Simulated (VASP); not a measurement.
# FeN (F-43m) in VASP: further runs

The runs below take FeN through band structure, single point, density of states, relaxation of cell and atoms, hyperfine couplings, with PBE+U, r2SCAN+D3(BJ)+U, PBE+D3(BJ)+U, PBEsol+U, PBE+MBD.

Program: VASP 6.6.1. These are calculated values, not measurements. Logs are shortened: lines on timing, memory, paths and dates and some standing lists are left out, and cuts for length are marked.

## Step 1: Starting point

The structure is cubic, space group F-43m (No. 216). The conventional cell has a = 4.307 Å, b = 4.307 Å, c = 4.307 Å, α = 90.00°, β = 90.00°, γ = 90.00°. Fe (site symmetry -43m) has 4 N at 1.86 Å as nearest neighbours. Around N (site symmetry -43m) lie 4 Fe at 1.86 Å.

## Step 2: Band structure, PBE+U, collinear spin, ferromagnetic start

Input file INCAR:

```
ALGO = Normal
EDIFF = 1E-6
ENCUT = 500
GGA = PE
ISIF = 2
ISMEAR = -1
ISPIN = 2
LASPH = True
LCHARG = False
LDAU = True
LDAUJ = 0 0
LDAUL = 2 -1
LDAUPRINT = 1
LDAUTYPE = 2
LDAUU = 3.5 0
LMAXMIX = 4
LORBIT = 11
LREAL = False
LWAVE = False
MAGMOM = 3 3 3 3 0 0 0 0
NELM = 120
PREC = Accurate
SIGMA = 0.02
```

Input file FeN.cif:

```cif
data_FeN
_cell_length_a 4.30700000
_cell_length_b 4.30700000
_cell_length_c 4.30700000
_cell_angle_alpha 90.00000000
_cell_angle_beta 90.00000000
_cell_angle_gamma 90.00000000
_space_group_name_H-M_alt 'F-43m'
_space_group_name_Hall 'F -4 2 3'
_space_group_IT_number 216
loop_
_space_group_symop_operation_xyz
'x,y,z'
'y,-x,-z'
'-x,-y,z'
'-y,x,-z'
'x,-y,-z'
'y,x,z'
'-x,y,-z'
'-y,-x,z'
'z,x,y'
'-z,y,-x'
'z,-x,-y'
'-z,-y,x'
'-z,x,-y'
'z,y,x'
'-z,-x,y'
'z,-y,-x'
'y,z,x'
'-x,-z,y'
'-y,z,-x'
'x,-z,-y'
'-y,-z,x'
'x,z,y'
'y,-z,-x'
'-x,z,-y'
'x,y+1/2,z+1/2'
'y,-x+1/2,-z+1/2'
'-x,-y+1/2,z+1/2'
'-y,x+1/2,-z+1/2'
'x,-y+1/2,-z+1/2'
'y,x+1/2,z+1/2'
'-x,y+1/2,-z+1/2'
'-y,-x+1/2,z+1/2'
'z,x+1/2,y+1/2'
'-z,y+1/2,-x+1/2'
'z,-x+1/2,-y+1/2'
'-z,-y+1/2,x+1/2'
'-z,x+1/2,-y+1/2'
'z,y+1/2,x+1/2'
'-z,-x+1/2,y+1/2'
'z,-y+1/2,-x+1/2'
'y,z+1/2,x+1/2'
'-x,-z+1/2,y+1/2'
'-y,z+1/2,-x+1/2'
'x,-z+1/2,-y+1/2'
'-y,-z+1/2,x+1/2'
'x,z+1/2,y+1/2'
'y,-z+1/2,-x+1/2'
'-x,z+1/2,-y+1/2'
'x+1/2,y,z+1/2'
'y+1/2,-x,-z+1/2'
'-x+1/2,-y,z+1/2'
'-y+1/2,x,-z+1/2'
'x+1/2,-y,-z+1/2'
'y+1/2,x,z+1/2'
'-x+1/2,y,-z+1/2'
'-y+1/2,-x,z+1/2'
'z+1/2,x,y+1/2'
'-z+1/2,y,-x+1/2'
'z+1/2,-x,-y+1/2'
'-z+1/2,-y,x+1/2'
'-z+1/2,x,-y+1/2'
'z+1/2,y,x+1/2'
'-z+1/2,-x,y+1/2'
'z+1/2,-y,-x+1/2'
'y+1/2,z,x+1/2'
'-x+1/2,-z,y+1/2'
'-y+1/2,z,-x+1/2'
'x+1/2,-z,-y+1/2'
'-y+1/2,-z,x+1/2'
'x+1/2,z,y+1/2'
'y+1/2,-z,-x+1/2'
'-x+1/2,z,-y+1/2'
'x+1/2,y+1/2,z'
'y+1/2,-x+1/2,-z'
'-x+1/2,-y+1/2,z'
'-y+1/2,x+1/2,-z'
'x+1/2,-y+1/2,-z'
'y+1/2,x+1/2,z'
'-x+1/2,y+1/2,-z'
'-y+1/2,-x+1/2,z'
'z+1/2,x+1/2,y'
'-z+1/2,y+1/2,-x'
'z+1/2,-x+1/2,-y'
'-z+1/2,-y+1/2,x'
'-z+1/2,x+1/2,-y'
'z+1/2,y+1/2,x'
'-z+1/2,-x+1/2,y'
'z+1/2,-y+1/2,-x'
'y+1/2,z+1/2,x'
'-x+1/2,-z+1/2,y'
'-y+1/2,z+1/2,-x'
'x+1/2,-z+1/2,-y'
'-y+1/2,-z+1/2,x'
'x+1/2,z+1/2,y'
'y+1/2,-z+1/2,-x'
'-x+1/2,z+1/2,-y'
loop_
_atom_site_label
_atom_site_type_symbol
_atom_site_symmetry_multiplicity
_atom_site_Wyckoff_symbol
_atom_site_fract_x
_atom_site_fract_y
_atom_site_fract_z
_atom_site_occupancy
Fe1 Fe 4 a 0.0000000000 0.0000000000 0.0000000000 1
N1 N 4 c 0.2500000000 0.2500000000 0.2500000000 1
```

Input file KPOINTS:

```
k-points
0
Gamma
  6 6 6
```

Input file POSCAR:

```
Fe N 
 1.0000000000000000
     4.3070000000000004    0.0000000000000000    0.0000000000000000
     0.0000000000000000    4.3070000000000004    0.0000000000000000
     0.0000000000000000    0.0000000000000000    4.3070000000000004
 Fe  N  
   4   4
Cartesian
  0.0000000000000000  0.0000000000000000  0.0000000000000000
  0.0000000000000000  2.1535000000000002  2.1535000000000002
  2.1535000000000002  0.0000000000000000  2.1535000000000002
  2.1535000000000002  2.1535000000000002  0.0000000000000000
  1.0767500000000001  1.0767500000000001  1.0767500000000001
  1.0767500000000001  3.2302500000000003  3.2302500000000003
  3.2302500000000003  3.2302500000000003  1.0767500000000001
  3.2302500000000003  1.0767500000000001  3.2302500000000003
```

Input file KPOINTS_OPT:

```
path GXMGRX,MR
10
line-mode
reciprocal
 0.0000000000  0.0000000000  0.0000000000  G
 0.0000000000  0.5000000000  0.0000000000  X

 0.0000000000  0.5000000000  0.0000000000  X
 0.5000000000  0.5000000000  0.0000000000  M

 0.5000000000  0.5000000000  0.0000000000  M
 0.0000000000  0.0000000000  0.0000000000  G

 0.0000000000  0.0000000000  0.0000000000  G
 0.5000000000  0.5000000000  0.5000000000  R

 0.5000000000  0.5000000000  0.5000000000  R
 0.0000000000  0.5000000000  0.0000000000  X

 0.5000000000  0.5000000000  0.0000000000  M
 0.5000000000  0.5000000000  0.5000000000  R
```

Potentials or basis: VASP PAW PBE potentials, release 64 (Fe, N).

Run with:

```sh
$ ase convert -i cif -o vasp FeN.cif POSCAR
$ cat potpaw_PBE.64/Fe/POTCAR potpaw_PBE.64/N/POTCAR > POTCAR
$ mpirun -np 1 vasp_std > vasp.out
```

OUTCAR:

```text
EDIFF = 1E-6
   ENCUT = 500
   GGA = PE
   ISIF = 2
   ISMEAR = -1
   ISPIN = 2
   LASPH = True
   LORBIT = 11
   LREAL = False
   NELM = 120
   PREC = Accurate

 ion  position               nearest neighbor table
   1  0.000  0.000  0.000-   5 1.86   6 1.86   7 1.86   8 1.86   3 3.05   4 3.05   2 3.05   2 3.05
                             3 3.05   2 3.05   4 3.05   2 3.05   3 3.05   4 3.05   3 3.05   4 3.05
   2  0.000  0.500  0.500-   5 1.86   6 1.86   7 1.86   8 1.86   3 3.05   4 3.05   1 3.05   1 3.05
                             4 3.05   1 3.05   3 3.05   1 3.05   3 3.05   4 3.05   4 3.05   3 3.05
   3  0.500  0.000  0.500-   5 1.86   6 1.86   7 1.86   8 1.86   2 3.05   4 3.05   1 3.05   1 3.05
                             4 3.05   2 3.05   4 3.05   4 3.05   1 3.05   2 3.05   1 3.05   2 3.05
   4  0.500  0.500  0.000-   5 1.86   6 1.86   7 1.86   8 1.86   2 3.05   3 3.05   1 3.05   2 3.05
                             3 3.05   1 3.05   3 3.05   3 3.05   1 3.05   2 3.05   2 3.05   1 3.05
   5  0.250  0.250  0.250-   1 1.86   2 1.86   3 1.86   4 1.86
   6  0.250  0.750  0.750-   1 1.86   2 1.86   3 1.86   4 1.86
   7  0.750  0.750  0.250-   1 1.86   2 1.86   3 1.86   4 1.86
   8  0.750  0.250  0.750-   1 1.86   2 1.86   3 1.86   4 1.86

  LATTYP: Found a simple cubic cell.
 ALAT       =     4.3070000000

  Lattice vectors:

 A1 = (   4.3070000000,   0.0000000000,   0.0000000000)
 A2 = (   0.0000000000,   4.3070000000,   0.0000000000)
 A3 = (   0.0000000000,   0.0000000000,   4.3070000000)

Analysis of symmetry for initial positions (statically):
=====================================================================
 Subroutine PRICEL returns following result:

  LATTYP: Found a face centered cubic cell.
 ALAT       =     4.3070000000
[... 12 lines left out ...]
 Subroutine GETGRP returns: Found 24 space group operations
 (whereof 24 operations were pure point group operations)
 out of a pool of 48 trial point group operations.

The static configuration has the point symmetry T_d .

Analysis of symmetry for dynamics (positions and initial velocities):
=====================================================================
 Subroutine PRICEL returns following result:

  LATTYP: Found a face centered cubic cell.
 ALAT       =     4.3070000000
[... 12 lines left out ...]
 Subroutine GETGRP returns: Found 24 space group operations
 (whereof 24 operations were pure point group operations)
 out of a pool of 48 trial point group operations.

The dynamic configuration has the point symmetry T_d .

Analysis of structural, dynamic, and magnetic symmetry:
=====================================================================
 Subroutine PRICEL returns following result:

  LATTYP: Found a face centered cubic cell.
 ALAT       =     4.3070000000
[... 12 lines left out ...]
 Subroutine GETGRP returns: Found 24 space group operations
 (whereof 24 operations were pure point group operations)
 out of a pool of 48 trial point group operations.

The overall configuration has the point symmetry T_d .

 Subroutine INISYM returns: Found 24 space group operations
 (whereof 24 operations are pure point group operations),
 and found     4 'primitive' translations

[... 132 lines left out ...]

 Free energy of the ion-electron system (eV)
  ---------------------------------------------------
  ext. energy  EPLUGINS =         0.00000000
  ---------------------------------------------------
  free energy    TOTEN  =       -71.63912915 eV

  energy without entropy =      -71.63402406  energy(sigma->0) =      -71.63657660

atom =   1  type =  1  l = 2

 onsite density matrix

spin component  1
[... 116 lines left out ...]
  o =  0.1067  v =  0.0000  0.0000  0.0000  0.0000  0.0000  0.0000 -0.0000 -0.9000  0.0000  0.4359      0.0000  0.0000  0.0000  0.0000  0.0000  0.0000  0.0000  0.0000  0.0000  0.0000
  o =  0.1067  v =  0.0000  0.0000  0.0000  0.0000  0.0000  0.0000  0.0000  0.4359  0.0000  0.9000      0.0000  0.0000  0.0000  0.0000  0.0000  0.0000  0.0000  0.0000  0.0000  0.0000
  o =  0.3929  v =  0.0000  0.0000  0.0000  0.0000  0.0000  1.0000  0.0000  0.0000  0.0000  0.0000      0.0000  0.0000  0.0000  0.0000  0.0000  0.0000  0.0000  0.0000  0.0000  0.0000
  o =  0.3929  v =  0.0000  0.0000  0.0000  0.0000  0.0000  0.0000 -0.1567 -0.0000 -0.9877  0.0000      0.0000  0.0000  0.0000  0.0000  0.0000  0.0000  0.0000  0.0000  0.0000  0.0000
  o =  0.3929  v =  0.0000  0.0000  0.0000  0.0000  0.0000  0.0000 -0.9877  0.0000  0.1567  0.0000      0.0000  0.0000  0.0000  0.0000  0.0000  0.0000  0.0000  0.0000  0.0000  0.0000
  o =  0.9549  v =  1.0000  0.0000  0.0000  0.0000  0.0000  0.0000  0.0000  0.0000  0.0000  0.0000      0.0000  0.0000  0.0000  0.0000  0.0000  0.0000  0.0000  0.0000  0.0000  0.0000
  o =  0.9549  v =  0.0000  0.9994 -0.0000  0.0338  0.0000  0.0000  0.0000  0.0000  0.0000  0.0000      0.0000  0.0000  0.0000  0.0000  0.0000  0.0000  0.0000  0.0000  0.0000  0.0000
  o =  0.9549  v =  0.0000  0.0338 -0.0000 -0.9994  0.0000  0.0000  0.0000  0.0000  0.0000  0.0000      0.0000  0.0000  0.0000  0.0000  0.0000  0.0000  0.0000  0.0000  0.0000  0.0000
  o =  0.9740  v =  0.0000  0.0000  0.9998 -0.0000  0.0184  0.0000  0.0000  0.0000  0.0000  0.0000      0.0000  0.0000  0.0000  0.0000  0.0000  0.0000  0.0000  0.0000  0.0000  0.0000
  o =  0.9740  v =  0.0000  0.0000  0.0184 -0.0000 -0.9998  0.0000  0.0000  0.0000  0.0000  0.0000      0.0000  0.0000  0.0000  0.0000  0.0000  0.0000  0.0000  0.0000  0.0000  0.0000

 number of electron      52.0000013 magnetization      14.9391494

 Free energy of the ion-electron system (eV)
  ---------------------------------------------------
  ext. energy  EPLUGINS =         0.00000000
  ---------------------------------------------------
  free energy    TOTEN  =       -53.58641990 eV

  energy without entropy =      -53.57967625  energy(sigma->0) =      -53.58304808

 E-fermi :   5.9831     XC(G=0): -12.0889

 val. band max:        5.9752945541   @ k =   0.5000   0.1667   0.0000
 cond. band min:       6.0504246276   @ k =   0.5000   0.1667   0.1667
 fundamental gap:      0.0751300735
 Fermi energy:         5.9830636302

 Fermi energy:         5.9830636302

 spin component 2

 k-point     1 :       0.0000    0.0000    0.0000
  band No.  band energies     occupation
      1     -10.5394      1.00000
      2      -8.4781      1.00000
      3      -8.4780      1.00000
      4      -8.4780      1.00000
      5      -0.4824      1.00000
      6      -0.4822      1.00000
[... 789 lines left out ...]
     36       9.1027      0.00000
     37      14.4087      0.00000

------------------------ aborting loop because EDIFF is reached ----------------------------------------

  FORCE on cell =-STRESS in cart. coord.  units (eV):
  Direction    XX          YY          ZZ          XY          YZ          ZX
  --------------------------------------------------------------------------------------
  -------------------------------------------------------------------------------------
  Total       16.2194528     16.2194528     16.2194528      0.0000000      0.0000000      0.0000000
  in kB      325.2536392    325.2536392    325.2536392      0.0000000      0.0000000      0.0000000
  external PRESSURE =     325.2536392 kB  Pullay stress =       0.0000000 kB

 VOLUME and BASIS-vectors are now :
 -----------------------------------------------------------------------------
  energy-cutoff  :      500.00
  volume of cell :       79.90
      direct lattice vectors                 reciprocal lattice vectors
     4.307000000  0.000000000  0.000000000     0.232180172  0.000000000  0.000000000
     0.000000000  4.307000000  0.000000000     0.000000000  0.232180172  0.000000000
     0.000000000  0.000000000  4.307000000     0.000000000  0.000000000  0.232180172

 POSITION                                       TOTAL-FORCE (eV/Angst)
 -----------------------------------------------------------------------------------
      0.00000      0.00000      0.00000        -0.000000      0.000000      0.000000
      0.00000      2.15350      2.15350         0.000000     -0.000000      0.000000
      2.15350      0.00000      2.15350        -0.000000     -0.000000      0.000000
      2.15350      2.15350      0.00000        -0.000000     -0.000000      0.000000

  FREE ENERGIE OF THE ION-ELECTRON SYSTEM (eV)
  ---------------------------------------------------
  free  energy   TOTEN  =       -53.5864199000 eV

  energy  without entropy=      -53.5796762533  energy(sigma->0) =      -53.58304808

 total charge

# of ion       s       p       d       tot
------------------------------------------
    1        0.513   0.757   6.169   7.439
    2        0.513   0.757   6.169   7.439
    3        0.513   0.757   6.169   7.439
    4        0.513   0.757   6.169   7.439
    5        1.269   2.514   0.000   3.783
    6        1.269   2.514   0.000   3.783
    7        1.269   2.514   0.000   3.783
    8        1.269   2.514   0.000   3.783
--------------------------------------------------
tot          7.127  13.086  24.677  44.889

 magnetization (x)

# of ion       s       p       d       tot
------------------------------------------
    1        0.043   0.101   3.417   3.561
    2        0.043   0.101   3.417   3.561
    3        0.043   0.101   3.417   3.561
    4        0.043   0.101   3.417   3.561
    5        0.021   0.103   0.000   0.124
    6        0.021   0.103   0.000   0.124
    7        0.021   0.103   0.000   0.124
    8        0.021   0.103   0.000   0.124
--------------------------------------------------
tot          0.256   0.817  13.667  14.741
```

Wall time 4 min (1 thread of Intel Xeon Platinum 8488C (Sapphire Rapids), shared host); peak memory 0.29 GiB.

Results:

```yaml
Free_energy: -53.5864 eV
Pressure: 32.5 GPa
Band_gap_along_the_path: none (metal or under the smearing width)
Net_moment: 14.94 μB per cell
Site_moments: Fe +3.56; N +0.12 μB
Valence_electrons_inside_the_program's_atomic_spheres: Fe 7.44; N 3.78
```

Levels at the corners of the path, in eV from the Fermi level:
Spin up:
```
point  band 31  band 32  band 33  band 34  band 35  band 36
    Γ    -2.11    -2.11    -2.11     1.69     1.69     1.69
    X    -0.24    -0.24    -0.01    -0.01    -0.01    -0.01
    X    -0.24    -0.24    -0.01    -0.01    -0.01    -0.01
    M    -1.73    -1.73     0.36     0.36     0.36     0.36
    M    -1.73    -1.73     0.36     0.36     0.36     0.36
    Γ    -2.11    -2.11    -2.11     1.69     1.69     1.69
    Γ    -2.11    -2.11    -2.11     1.69     1.69     1.69
    R     0.30     0.30     0.30     0.30     0.30     0.30
    R     0.30     0.30     0.30     0.30     0.30     0.30
    X    -0.24    -0.24    -0.01    -0.01    -0.01    -0.01
    M    -1.73    -1.73     0.36     0.36     0.36     0.36
    R     0.30     0.30     0.30     0.30     0.30     0.30
```
Spin down:
```
point  band 16  band 17  band 18  band 19  band 20  band 21  band 22  band 23
    Γ    -3.60    -1.52    -1.52    -1.52     1.12     1.12     1.13     1.13
    X    -3.67    -1.67    -1.67    -0.14    -0.14    -0.04    -0.04     1.26
    X    -3.67    -1.67    -1.67    -0.14    -0.14    -0.04    -0.04     1.26
    M    -4.15     0.33     0.33     0.33     0.33     0.41     0.41     0.41
    M    -4.15     0.33     0.33     0.33     0.33     0.41     0.41     0.41
    Γ    -3.60    -1.52    -1.52    -1.52     1.12     1.12     1.13     1.13
    Γ    -3.60    -1.52    -1.52    -1.52     1.12     1.12     1.13     1.13
    R    -4.30     0.37     0.37     0.37     0.37     1.12     1.12     1.12
    R    -4.30     0.37     0.37     0.37     0.37     1.12     1.12     1.12
    X    -3.67    -1.67    -1.67    -0.14    -0.14    -0.04    -0.04     1.26
    M    -4.15     0.33     0.33     0.33     0.33     0.41     0.41     0.41
    R    -4.30     0.37     0.37     0.37     0.37     1.12     1.12     1.12
```

Eigenvalues of the final occupation matrices:
| site | spin | trace | eigenvalues |
| --- | --- | --- | --- |
| site 1 d | 1 | 4.81 | 0.95 0.95 0.95 0.97 0.97 |
| site 1 d | 2 | 1.39 | 0.11 0.11 0.39 0.39 0.39 |
| site 2 d | 1 | 4.81 | 0.95 0.95 0.95 0.97 0.97 |
| site 2 d | 2 | 1.39 | 0.11 0.11 0.39 0.39 0.39 |
| site 3 d | 1 | 4.81 | 0.95 0.95 0.95 0.97 0.97 |
| site 3 d | 2 | 1.39 | 0.11 0.11 0.39 0.39 0.39 |
| site 4 d | 1 | 4.81 | 0.95 0.95 0.95 0.97 0.97 |
| site 4 d | 2 | 1.39 | 0.11 0.11 0.39 0.39 0.39 |

Caveat: the pressure on the cell as given is tens of GPa; only a ferromagnetic start was run, and an antiferromagnetic order may lie lower in energy.

(Continued in part 2 of 2.)
